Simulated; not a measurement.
The cell is BaAlSiH (P3m1) from a database of computed structures; cell and atoms were relaxed with r2SCAN. The symmetry is P3m1 (No. 156, trigonal); a = 4.319 Å, c = 5.253 Å in the conventional setting, 21.22 Å³ an atom. Ba is surrounded by 3 H at 2.59 Å and 6 Si at 3.47–3.78 Å; Al is surrounded by 1 H at 1.73 Å and 3 Si at 2.53 Å; Si is surrounded by 3 Al at 2.53 Å and 6 Ba at 3.47–3.78 Å; H is surrounded by 1 Al at 1.73 Å and 3 Ba at 2.59 Å.

```cif
data_structure
_symmetry_space_group_name_H-M 'P3m1'
_symmetry_Int_Tables_number 156
_cell_length_a 4.3189
_cell_length_b 4.3189
_cell_length_c 5.2533
_cell_angle_alpha 90.000
_cell_angle_beta 90.000
_cell_angle_gamma 120.000
_cell_volume 84.86
loop_
_atom_site_label
_atom_site_type_symbol
_atom_site_symmetry_multiplicity
_atom_site_Wyckoff_symbol
_atom_site_fract_x
_atom_site_fract_y
_atom_site_fract_z
_atom_site_occupancy
Ba1 Ba 1 a 0.00000 0.00000 0.00136 1
Al1 Al 1 c 0.66667 0.33333 0.46351 1
Si1 Si 1 b 0.33333 0.66667 0.54302 1
H1 H 1 c 0.66667 0.33333 0.13501 1
```

The questions ask for values computed with an electronic-structure code on this geometry. The values are computed, spin-unpolarised, and not measurements.

Given (12×12×6 mesh): With r2SCAN the valence top lies at H–A (0.94 of the way from H) and the conduction bottom at k = (0, -0.458, -0.146), 0.97 eV higher; the smallest vertical gap, at k = (0, 0.417, 1/6), is 1.39 eV.

**Question.** Estimate the gap with LDA on 12×12×6.

**Answer.** The LDA gap is indirect, 0.65 eV (H–A (0.94 of the way from H) to k = (0, -0.458, -0.146)), below the direct gap of 1.14 eV at k = (0, 0.417, 1/6). The gap differs by -0.32 eV from r2SCAN's.

**Question.** Estimate the gap with HSE06 on 6×6×4.

**Answer.** With HSE06 the valence top lies at H–A (0.94 of the way from H) and the conduction bottom at k = (0, -0.458, -0.146), 1.20 eV higher; the smallest vertical gap, at k = (0, 0.417, 1/6), is 1.64 eV. The gap differs by +0.23 eV from r2SCAN's.

**Question.** What does DDH-PBE0 give for the gap (6×6×4 mesh)?

**Answer.** With DDH-PBE0 the valence top lies at H–A (0.94 of the way from H) and the conduction bottom at k = (0, -0.458, -0.146), 1.03 eV higher; the smallest vertical gap, at k = (0, 0.417, 1/6), is 1.47 eV. The share of exact exchange is 0.071. The gap differs by +0.06 eV from r2SCAN's.

**Question.** What does PBE0 give for the gap (6×6×4 mesh)?

**Answer.** PBE0 gives an indirect gap of 1.80 eV, from H–A (0.94 of the way from H) to k = (0, -0.458, -0.146); the least direct gap is 2.25 eV at k = (0, 0.417, 1/6). The gap differs by +0.83 eV from r2SCAN's.

Spin-orbit coupling is left out.

Where an edge lies off the special points, it is a point of the mesh or the k point where a search put PBE's edge or least direct gap, reused for the other functionals, whose own edges may lie a little apart.

Coordinates of k points refer to the reciprocal vectors of the primitive cell of the runs.

The meshes of the hybrids are coarse, so their gaps aren't converged to the digits shown.

PBE's own run along the path (0.78 eV) came before the search for the edges and missed one, so it isn't listed.

Time and hardware: 9 timed runs behind this (inputs of 4 atoms) took 10 s to 3.7 min of wall time each (median 31 s), on 2 threads of Arm Neoverse V1. For example: LDA single point, 10 s; PBE band structure, 13 s; PBE relaxation, 16 s; r2SCAN relaxation, 31 s; PBE0 single point, 2.5 min; HSE06 single point, 2.6 min. Launch command: `dft run input.yaml --threads 2 --pin off --max-ram 2211MiB --backend cpu --events-out ev --progress --plain --runs-dir out`. Each time covers all that its run computed. The hosts were shared with other jobs. The program was a development build.
